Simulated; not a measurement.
Nb₅GaSn₂: checking an input

The cell (16 atoms) is Nb₅GaSn₂ as an experimental structure (space group I4/mcm). Source: COD entry 2020043, which need not be the ambient phase.

Method: DFT, PBE, PAW, plane waves, scalar-relativistic.

```yaml
crystal:
  lattice:
    - [-5.293, 5.293, 2.5885]
    - [5.293, -5.293, 2.5885]
    - [5.293, 5.293, -2.5885]
  atoms:
    - { symbol: Sn, position: [0.168, 0.668, 0.836] }
    - { symbol: Sn, position: [0.668, 0.832, 0.5] }
    - { symbol: Sn, position: [0.832, 0.332, 0.164] }
    - { symbol: Sn, position: [0.332, 0.168, 0.5] }
    - { symbol: Ga, position: [0.75, 0.75, 0.0] }
    - { symbol: Ga, position: [0.25, 0.25, 0.0] }
    - { symbol: Nb, position: [0.25, 0.75, 0.5] }
    - { symbol: Nb, position: [0.75, 0.25, 0.5] }
    - { symbol: Nb, position: [0.7204, 0.5724, 0.2928] }
    - { symbol: Nb, position: [0.5724, 0.2796, 0.852] }
    - { symbol: Nb, position: [0.2796, 0.4276, 0.7072] }
    - { symbol: Nb, position: [0.4276, 0.7204, 0.148] }
    - { symbol: Nb, position: [0.7796, 0.0724, 0.852] }
    - { symbol: Nb, position: [0.9276, 0.7796, 0.7072] }
    - { symbol: Nb, position: [0.2204, 0.9276, 0.148] }
    - { symbol: Nb, position: [0.0724, 0.2204, 0.2928] }
hamiltonian:
  xc: pbe
  pseudopotentials: { kind: paw }
basis:
  ecutwfc: 420
kpoints:
  mp_grid: { grid: [4, 4, 2] }
scf:
  occupations: { method: fermi_dirac, width: 0.1 }
  lower_state_search: "off"
  mixing: { algorithm: pulay2 }
output:
  forces: true
  stress: true
```

Command:
```sh
dft run input.yaml --threads 2 --pin off --max-ram 5120MiB --backend cpu --events-out ev --progress --plain --runs-dir out
```

Machine: 2 threads of Arm Neoverse V2, with other jobs on the host.

Task: Does the program run this input?

Result: No, it refuses it: YAML parse error: error: line 33 column 24: unknown variant `pulay2`, expected one of auto, anderson, broyden, msr1 [...]

Task: What has to change?

Result: The fault: unknown mixer pulay2. Name one of the mixers that the message lists, or leave the key out. Without it the same cell converges in 7 iterations, with no gap on the k-mesh.
